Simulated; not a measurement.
A run of the program:

input.yaml

```yaml
crystal:
  lattice:
    - [3.829202, 0.0, 0.0]
    - [0.0, 3.829202, 0.0]
    - [0.0, 0.0, 3.829202]
  atoms:
    - { symbol: Ga, position: [0.0, 0.0, 0.0] }
    - { symbol: Cr, position: [0.5, 0.5, 0.0], spin: 6.0 }
    - { symbol: Cr, position: [0.0, 0.5, 0.5], spin: 6.0 }
    - { symbol: Cr, position: [0.5, 0.0, 0.5], spin: 6.0 }
    - { symbol: "N", position: [0.5, 0.5, 0.5] }
hamiltonian:
  xc: pbesol
  pseudopotentials: { kind: paw }
magnetization:
  spin_polarized: true
  initial_magnetization: 18.0
  spin_locking: { lock_magnetization: hard }
kpoints:
  mp_grid: { grid: [6, 6, 6] }
scf:
  occupations: { method: fermi_dirac, width: 0.05 }
  lower_state_search: "off"
output:
  forces: true
  stress: true
  eigenvalues: true
```

Potentials or basis: built-in PAW.

Run with:

```bash
$ dft run input.yaml --threads 2 --pin off --max-ram 5632MiB --backend cpu --events-out ev --progress --plain --runs-dir out
```

Hardware: 2 threads of Arm Neoverse V2, on a shared host.

Task: Estimate the wall time of this run.

Result: Run time: 3.9 s on 2 threads of Arm Neoverse V2, on a shared host, peak memory 0.39 GiB. Counts: scf iterations 10, plane waves 1045, k points 20, bands 47.
